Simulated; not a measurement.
Run record: NiCl2

The cell (6 atoms) is NiCl2 as a measured crystal structure (space group R-3m, primitive cell doubled). Sizeable forces remain on the atoms, so the positions aren't those of the computed minimum. Source: COD entry 9009132; the sample's temperature and pressure aren't taken into account, and it need not be the stable phase.

All numbers below come from DFT, PBE+U, PAW, plane waves, scalar-relativistic.

Input:

```yaml
crystal:
  lattice:
    - [-1.77150043, -1.02277625, 11.55666]
    - [1.77150043, -1.02277625, 11.55666]
    - [0.0, 2.0455525, 11.55666]
  atoms:
    - { symbol: Ni, position: [0.0, 0.0, 0.0], spin: 2.0 }
    - { symbol: Ni, position: [0.5, 0.5, 0.5], spin: 2.0 }
    - { symbol: Cl, position: [0.125, 0.125, 0.125] }
    - { symbol: Cl, position: [0.625, 0.625, 0.625] }
    - { symbol: Cl, position: [0.375, 0.375, 0.375] }
    - { symbol: Cl, position: [0.875, 0.875, 0.875] }
magnetization:
  spin_polarized: true
hamiltonian:
  xc: pbe
  pseudopotentials: { kind: paw }
  hubbard: { sites: [{ species: Ni, l: d, u_eff: 6.2 }] }
basis:
  ecutwfc: 420
kpoints:
  mp_grid: { grid: [6, 6, 6] }
scf:
  occupations: { method: fermi_dirac, width: 0.03 }
output:
  forces: true
  stress: true
  write_density: true
  write_potential: true
  elf: true
  volumetric_format: npy
```

Command:
```sh
dft run input.yaml --threads 2 --pin off --max-ram 5120MiB --backend cpu --events-out ev --progress --plain --runs-dir out
```

Program output, abridged:

```
basis.fft_grid_basis auto: the FFT boxes are laid along the combinations [[1, -1, 0], [0, 1, 0], [0, -1, 1]] of the cell's own vectors, 3.543, 11.736 and 3.543 Å long. The dense box has 24×80×24 points. Along the cell's own vectors, as sized, it would have 80×80×80, 11.11 times as many. [...]
Ni: projections on atomic orbitals take those of the free atom [Ne] 3s2 3p6 3d8 4s2, of charge +0.00 (hamiltonian.pseudopotentials.projection_atoms); the dataset's partial waves leave at most 1.6e-6 of an orbital's norm unspanned inside its sphere
Cl: projections on atomic orbitals take those of the free atom [Ne] 3s2 3p5, of charge +0.00 (hamiltonian.pseudopotentials.projection_atoms); the dataset's partial waves leave at most 2.1e-7 of an orbital's norm unspanned inside its sphere
Pseudopotentials: kind: paw
Pseudopotential: Ni, paw, valence charge 18, recommended cutoff 420 eV (normal), Ni.paw
Pseudopotential: Cl, paw, valence charge 7, recommended cutoff 420 eV (normal), Cl.paw
Functional definition: PBE
Crystal: 6 atoms, lattice volume = 125.634 Å³
Basis set: ecut = 420 eV, 2433 PW (Γ), FFT grids on a1−a2, a2, −a2+a3, exchange–correlation on 48×160×48 points (8 copies of the dense FFT grid, shifted against one another)
Bands: 41, of which v1, the nominal top of the filled ones, is band 32 counted from 1 (31 counted from 0)
Symmetry: 24 space group operations
Space group: R-3m (ITA 166), of the structure as read, at distance tolerance 5.0e-5 Å
Magnetic group: BNS 166.97 (UNI 1327), of the structure as read, at distance tolerance 5.0e-5 Å
k-points: 32 of 216
Non-local potential: Ni, projectors of the file, l = 0: 3, l = 1: 2, l = 2: 3, l = 3: 1
Non-local potential: Cl, projectors of the file, l = 0: 2, l = 1: 2, l = 2: 2
Initial density: superposition of atomic densities (chi_scale 0.1, normalization cell, long waves kept (reshape's long-wave potential 0.27 eV rms))
Starting moments: Σ|m| = 4 μB on 2 of 6 sites
Initial wavefunctions: pseudopotential atomic-orbital guess
Functional: x = pbe(κ = 0.804, μ = 0.2195149727645171), c = pbe(β = 0.06672455060314922)
SCF iter   1: F=—  HF=-16018.769890 eV  |F-HF|=—  |Δ(HF+E_count)|=         —  Δρ=2.77e-1 (↑6.31e-2 ↓2.77e-1)  dr2=1.43e2  dr2_m=1.44e1  M=0.502 μB ∫|m|=0.532 μB  β_m=0.30  ethr=3.10e-3  ⟨swp⟩=7.1  Hψ=10494  notcnv=0
preconditioner: auto → Kerker (q_TF=auto, 2.438 Å⁻¹)  [metal: Δε(μ)=0.015 eV  Ē_g=12.669 eV  σ=0.030 eV  W_gap=0.13  n_scr=38 (ndim 8)  ℏωp=23.0 eV  f_vac=0.049  D(μ)=8.34/eV (n_scr^D=72)]
spin=Collinear: Kerker preconditioning applied to the charge; magnetization (m = ρ↑ − ρ↓) channel mixes plain (no charge-response kernel on spin).
SCF iter   2: F=—  HF=-15997.298123 eV  |F-HF|=—  |Δ(HF+E_count)|=    2.15e1  Δρ=5.73e-2 (↑2.63e-2 ↓5.73e-2)  dr2=1.38e1  dr2_m=1.11e0  M=3.798 μB ∫|m|=3.817 μB  β_m=0.30  ethr=3.10e-3  ⟨swp⟩=4.0  Hψ=7489  notcnv=0  defer=152
SCF iter   3: F=—  HF=-15995.783938 eV  |F-HF|=—  |Δ(HF+E_count)|=    1.51e0  Δρ=3.58e-2 (↑1.93e-2 ↓3.58e-2)  dr2=3.47e0  dr2_m=3.35e-1  M=4.000 μB ∫|m|=4.038 μB  β_m=1.00  ethr=3.10e-3  ⟨swp⟩=2.6  Hψ=4461  notcnv=0  defer=152
SCF iter   4: F=—  HF=-15995.956856 eV  |F-HF|=—  |Δ(HF+E_count)|=   1.73e-1  Δρ=1.46e-2 (↑1.46e-2 ↓1.21e-2)  dr2=8.97e-1  dr2_m=1.16e-1  M=4.000 μB ∫|m|=4.129 μB  β_m=1.00  ethr=3.10e-3  ⟨swp⟩=2.9  Hψ=5792  notcnv=0  defer=150
SCF iter   5: F=—  HF=-15997.440545 eV  |F-HF|=—  |Δ(HF+E_count)|=    1.48e0  Δρ=4.95e-2 (↑9.29e-3 ↓4.95e-2)  dr2=4.17e0  dr2_m=5.56e-1  M=4.000 μB ∫|m|=4.146 μB  β_m=1.00  ethr=1.40e-3  ⟨swp⟩=3.6  Hψ=4718  notcnv=0  defer=148
SCF iter   6: F=—  HF=-15997.428204 eV  |F-HF|=—  |Δ(HF+E_count)|=   1.23e-2  Δρ=1.20e-2 (↑1.20e-2 ↓9.71e-3)  dr2=6.24e-1  dr2_m=1.69e-3  M=4.000 μB ∫|m|=4.094 μB  β_m=0.30  ethr=1.40e-3  ⟨swp⟩=2.6  Hψ=4595  notcnv=0  defer=282
SCF iter   7: F=—  HF=-15998.107830 eV  |F-HF|=—  |Δ(HF+E_count)|=   6.80e-1  Δρ=2.84e-2 (↑9.22e-3 ↓2.84e-2)  dr2=1.60e0  dr2_m=1.21e-1  M=4.000 μB ∫|m|=4.075 μB  β_m=0.30  ethr=9.75e-4  ⟨swp⟩=3.3  Hψ=4955  notcnv=0  defer=286
Mixer restart at iter 7: flushing history
spin-set hold released at iteration 7 (site moments contracting): the magnetisation degrees of freedom join the quasi-Newton model from the next iteration; the mixer history was flushed
SCF iter   8: F=—  HF=-15998.161023 eV  |F-HF|=—  |Δ(HF+E_count)|=   5.32e-2  Δρ=2.95e-3 (↑2.95e-3 ↓2.78e-3)  dr2=5.81e-2  dr2_m=4.86e-4  M=4.000 μB ∫|m|=4.087 μB  β_m=0.35  ethr=9.75e-4  ⟨swp⟩=2.7  Hψ=4847  notcnv=0  defer=250
SCF iter   9: F=—  HF=-15998.352842 eV  |F-HF|=—  |Δ(HF+E_count)|=   1.92e-1  Δρ=4.00e-3 (↑3.28e-3 ↓4.00e-3)  dr2=1.24e-2  dr2_m=1.09e-2  M=4.000 μB ∫|m|=4.087 μB  β_m=0.41  ethr=9.08e-5  ⟨swp⟩=2.0  Hψ=4395  notcnv=0  defer=250
SCF iter  10: F=—  HF=-15998.561862 eV  |F-HF|=—  |Δ(HF+E_count)|=   2.09e-1  Δρ=7.58e-3 (↑1.05e-3 ↓7.58e-3)  dr2=5.81e-2  dr2_m=1.77e-2  M=4.000 μB ∫|m|=4.083 μB  β_m=0.67  ethr=1.94e-5  ⟨swp⟩=2.5  Hψ=4848  notcnv=0  defer=250
SCF iter  11: F=—  HF=-15998.624588 eV  |F-HF|=—  |Δ(HF+E_count)|=   6.27e-2  Δρ=1.95e-3 (↑6.04e-4 ↓1.95e-3)  dr2=9.46e-3  dr2_m=1.04e-3  M=4.000 μB ∫|m|=4.071 μB  β_m=0.83  ethr=1.94e-5  ⟨swp⟩=2.6  Hψ=5483  notcnv=0  defer=282
SCF iter  12: F=—  HF=-15998.623403 eV  |F-HF|=—  |Δ(HF+E_count)|=   1.18e-3  Δρ=1.48e-3 (↑2.24e-4 ↓1.48e-3)  dr2=2.22e-3  dr2_m=5.29e-4  M=4.000 μB ∫|m|=4.065 μB  β_m=0.92  ethr=1.48e-5  ⟨swp⟩=2.2  Hψ=3966  notcnv=0  defer=282
SCF iter  13: F=—  HF=-15998.623501 eV  |F-HF|=—  |Δ(HF+E_count)|=   9.73e-5  Δρ=6.70e-4 (↑6.13e-5 ↓6.70e-4)  dr2=4.59e-4  dr2_m=1.26e-4  M=4.000 μB ∫|m|=4.066 μB  β_m=0.96  ethr=3.47e-6  ⟨swp⟩=2.0  Hψ=3350  notcnv=0  defer=282
SCF iter  14: F=—  HF=-15998.623510 eV  |F-HF|=—  |Δ(HF+E_count)|=   9.66e-6  Δρ=1.44e-4 (↑1.83e-5 ↓1.44e-4)  dr2=1.54e-5  dr2_m=6.57e-6  M=4.000 μB ∫|m|=4.067 μB  β_m=0.98  ethr=7.18e-7  ⟨swp⟩=2.1  Hψ=3575  notcnv=0  defer=282
SCF iter  15: F=—  HF=-15998.623523 eV  |F-HF|=—  |Δ(HF+E_count)|=   1.26e-5  Δρ=7.61e-5 (↑1.16e-5 ↓7.61e-5)  dr2=4.56e-6  dr2_m=2.05e-6  M=4.000 μB ∫|m|=4.067 μB  β_m=0.99  ethr=2.40e-8  ⟨swp⟩=2.0  Hψ=4349  notcnv=0  defer=282
SCF iter  16: F=—  HF=-15998.623524 eV  |F-HF|=—  |Δ(HF+E_count)|=   1.34e-6  Δρ=1.11e-5 (↑3.40e-6 ↓1.11e-5)  dr2=9.85e-8  dr2_m=3.55e-8  M=4.000 μB ∫|m|=4.067 μB  β_m=0.99  ethr=1.56e-10  ⟨swp⟩=13.8  Hψ=21576  notcnv=0
iter 17 met the thresholds in force, and the SCF goes on: an eigenvalue changes by 0.52 meV, over its tolerance of 0.50 meV (output.eigenvalues, Limitations)
SCF iter  17: F=-15998.623525 eV  HF=-15998.623525 eV  |F-HF|=8.99e-9  |Δ(HF+E_count)|=   3.49e-7  Δρ=3.07e-6 (↑1.34e-6 ↓3.07e-6)  dr2=2.30e-8  dr2_m=2.04e-9  M=4.000 μB ∫|m|=4.067 μB  β_m=1.00  ethr=1.54e-10  ⟨swp⟩=8.1  Hψ=15768  notcnv=0
SCF iter  18: F=-15998.623525 eV  HF=-15998.623525 eV  |F-HF|=9.33e-9  |Δ(HF+E_count)|=   2.89e-8  Δρ=1.95e-6 (↑1.30e-6 ↓1.95e-6)  dr2=1.04e-8  dr2_m=2.12e-10  M=4.000 μB ∫|m|=4.067 μB  ethr=3.59e-11  ⟨swp⟩=5.4  Hψ=14851  notcnv=0
SCF 1 converged in 18 iterations: F = -15998.623525 eV  dr2 = 1.04e-8
  greatest PAW one-centre occupation: 1.002 electrons in one spin orbital (limit 2), on the Ni atom at site 1 (counted from 0), in its partial waves of l = 1
Symmetry: 8 space group operations
k-points: 68 of 216
Initial density: read from a saved state, or passed on in memory by an earlier SCF of this step, an earlier step, the calling program or the single point that the run made first
Starting moments: Σ|m| = 4 μB on 2 of 6 sites; this step starts from the density that it was given
Initial wavefunctions: those read from a saved state, or passed on in memory by an earlier step or the calling program
iter 1 solved again at ethr=1.62e-11 eV; its pass at ethr=1.56e-6 eV (dr2=1.04e-8 eV) is discarded
SCF iter   1: F=—  HF=-15998.623525 eV  |F-HF|=—  |Δ(HF+E_count)|=         —  Δρ=1.95e-6 (↑1.30e-6 ↓1.95e-6)  dr2=1.04e-8  dr2_m=2.12e-10  M=4.000 μB ∫|m|=4.067 μB  ethr=1.62e-11  ⟨swp⟩=1.0  Hψ=25765  notcnv=0
preconditioner: auto → Resta (q_TF=auto, 2.438 Å⁻¹)  ε∞=4.8  [insulator: Δε(μ)=2.899 eV  Ē_g=11.784 eV  σ=0.030 eV  W_gap=1.00  n_scr=38 (ndim 8)  ℏωp=23.0 eV  f_vac=0.075  D(μ)=0.00/eV (n_scr^D=0)  ε∞_Penn≈4.8]
spin=Collinear: Resta preconditioning applied to the charge; magnetization (m = ρ↑ − ρ↓) channel mixes plain (no charge-response kernel on spin).
SCF iter   2: F=—  HF=-15998.614144 eV  |F-HF|=—  |Δ(HF+E_count)|=   9.38e-3  Δρ=1.67e-3 (↑6.31e-4 ↓1.67e-3)  dr2=6.34e-3  dr2_m=3.43e-4  M=4.000 μB ∫|m|=4.066 μB  ethr=1.56e-6  ⟨swp⟩=1.0  Hψ=22301  notcnv=0
SCF iter   3: F=—  HF=-15998.623461 eV  |F-HF|=—  |Δ(HF+E_count)|=   9.32e-3  Δρ=9.15e-5 (↑7.28e-5 ↓9.15e-5)  dr2=1.40e-5  dr2_m=1.16e-6  M=4.000 μB ∫|m|=4.067 μB  ethr=1.56e-6  ⟨swp⟩=1.0  Hψ=14250  notcnv=0
SCF iter   4: F=-15998.623525 eV  HF=-15998.623525 eV  |F-HF|=1.38e-8  |Δ(HF+E_count)|=   6.37e-5  Δρ=3.97e-6 (↑2.45e-6 ↓3.97e-6)  dr2=5.66e-9  dr2_m=7.50e-9  M=4.000 μB ∫|m|=4.067 μB  ethr=1.56e-10  ⟨swp⟩=2.0  Hψ=14426  notcnv=0
SCF 2 converged in 4 iterations: F = -15998.623525 eV  dr2 = 5.66e-9
an SCF along what the orbitals of the run's state read of its open shells (or to have them read: on a GPU, or by another smearing), with 16 of the crystal's symmetry operations given up (68 k-points in place of 32), reached no lower state that the run goes on to. This is no proof of a minimum
SCF converged after 18 iterations
an eigenvalue changed by more than its tolerance at an iteration that met the thresholds in force, so the SCF went on 1 time: the last check found none over its tolerance
Magnetization: 4.0000 μB (34.0000 up, 30.0000 down)
Absolute magnetization: 4.0632 μB (∫|ρ↑−ρ↓|, with the PAW one-centre terms)
Spin contamination: 0.0038 ħ² per cell (⟨S²⟩ above its minimum at these occupations)
Per-site moments (μB) at R_I (Å): [(1.7228, 1.0329), (1.7228, 1.0329), (0.1108, 1.0329), (0.1108, 1.0329), (0.1108, 1.0329), (0.1108, 1.0329)]
Free energy (F): -15998.623525 eV
Harris-Foulkes:  -15998.623525 eV  (|F-HF|=9.33e-9)
Internal energy: -15998.623525 eV  (E = F + TS)
E sigma→0 (E₀):  -15998.623525 eV
Fermi energy:    5.487857 eV
--- Per-component energies (eV) ---
  E_band       = -1148.444826
  E_kinetic    = 1185.885103
  E_local      = -12173.162103  (includes V_loc(G=0)·N_el)
  E_nonlocal   = 1395.056240
  E_hartree    = 5113.295551
  E_xc         = -589.329767
  E_vxc        = -694.946678  (∫ρ·V_xc dr)
  E_hubbard    = 1.642021  (on-site DFT+U / exact-exchange correction)
  E_vhub       = -48.059688  (the Hubbard potential's part of the band-sum identity)
  E_paw        = -5899.187321  (= ΣΔE_a)
  E_vpaw       = -1039.796263  (= ΣTr[D̂ρ^β])
  E_aug_tail   = 0.001367  (compensation charges beyond the density's cutoff)
  E_ewald      = -5032.824616
  E_smearing   = -0.000000  (= −TS)
  E_closure    = -0.000000  (closes the sum)
  Σ components = -15998.623525   (vs F -15998.623525, Δ=0.00e0)
--- Forces (eV/Å), atoms counted from 1 ---
  atom   1  Ni     0.00000000     0.00000000     0.00000000
  atom   2  Ni     0.00000000     0.00000000     0.00000000
  atom   3  Cl     0.00000000    -0.00000000     0.94277210
  atom   4  Cl     0.00000000    -0.00000000     0.94277210
  atom   5  Cl     0.00000000     0.00000000    -0.94277210
  atom   6  Cl     0.00000000     0.00000000    -0.94277210
  max |Σ_I F_I| component: 7.77e-16 eV/Å
--- Stress (GPa, compression-positive) ---
       -1.960171       0.000000      -0.000000
        0.000000      -1.960171      -0.000000
       -0.000000      -0.000000      -3.658754
  P = ⅓ Tr σ = -2.5264 GPa (-25.264 kbar)
--- Band table (eV; the first three rows and the last of 64) ---
  k-point 0 ↑: bands = ["-100.3594", "-100.3594", "-60.7249", "-60.7249", "-60.7079", "-60.7079", "-60.7079", "-60.7079", "-10.2526", "-10.0264", "-9.6630", "-9.3775", "-2.4258", "-2.4258", "-2.4224", "-2.4224", "-1.5734", "-1.4116", "-1.0731", "-1.0731", "-1.0726", "-1.0726", "0.6703", "1.4660", "2.2704", "3.5052", "3.5052", "3.6405", "3.6405", "3.7343", "3.9308", "3.9308", "4.0586", "4.0586", "8.7099", "9.9576", "10.9711", "11.1021", "13.8891", "13.8891", "14.2148"]
  k-point 1 ↑: bands = ["-100.3594", "-100.3594", "-60.7248", "-60.7248", "-60.7084", "-60.7084", "-60.7081", "-60.7081", "-10.0819", "-9.8778", "-9.5957", "-9.3496", "-2.4031", "-2.3990", "-2.3801", "-2.3449", "-1.4314", "-1.3139", "-1.1434", "-1.1428", "-1.0423", "-1.0412", "0.7358", "1.1907", "2.4644", "2.7209", "2.9514", "3.0680", "3.2501", "3.3828", "3.4622", "3.8642", "3.8658", "4.0043", "9.5958", "10.2335", "11.8377", "12.1100", "12.8625", "13.5004", "14.3718"]
  k-point 2 ↑: bands = ["-100.3594", "-100.3594", "-60.7247", "-60.7247", "-60.7092", "-60.7092", "-60.7083", "-60.7083", "-9.6910", "-9.5647", "-9.4415", "-9.3052", "-2.3703", "-2.3666", "-2.2080", "-2.1289", "-1.3982", "-1.3805", "-1.1415", "-1.0969", "-0.9453", "-0.9438", "0.6680", "0.7778", "1.4346", "1.5513", "2.0617", "2.7731", "2.8455", "2.8647", "3.1127", "3.7964", "3.8455", "3.8826", "9.7740", "9.9712", "11.5280", "12.0564", "13.3567", "13.5243", "13.7011"]
  k-point 31 ↓: bands = ["-98.1891", "-98.1891", "-58.5929", "-58.5929", "-58.5929", "-58.5929", "-58.5917", "-58.5917", "-10.0281", "-10.0281", "-9.3573", "-9.3573", "-0.7546", "-0.7546", "-0.1345", "-0.1345", "-0.1345", "-0.1345", "1.3091", "1.3091", "3.0384", "3.0384", "3.0384", "3.0384", "3.2464", "3.2464", "3.7135", "3.7135", "3.7135", "3.7135", "7.1409", "7.1409", "7.1409", "7.1409", "9.5519", "9.5519", "11.1555", "11.1555", "14.2336", "14.2336", "14.2336"]
```

Among 15 converged runs of this cell from various starts and settings, this end is 0.5 meV/atom above the lowest found (antiferromagnetic, site moments Ni1 1.72, Ni2 -1.72 μB, total 0.00 μB per cell, a gap of 3.00 eV on the k-mesh).

A static U favours moments and orbital order; the result depends on U and need not be the measured state.

The run took 100 s on 2 threads of Arm Neoverse V1, with other jobs on the host, peak memory 1.8 GiB.
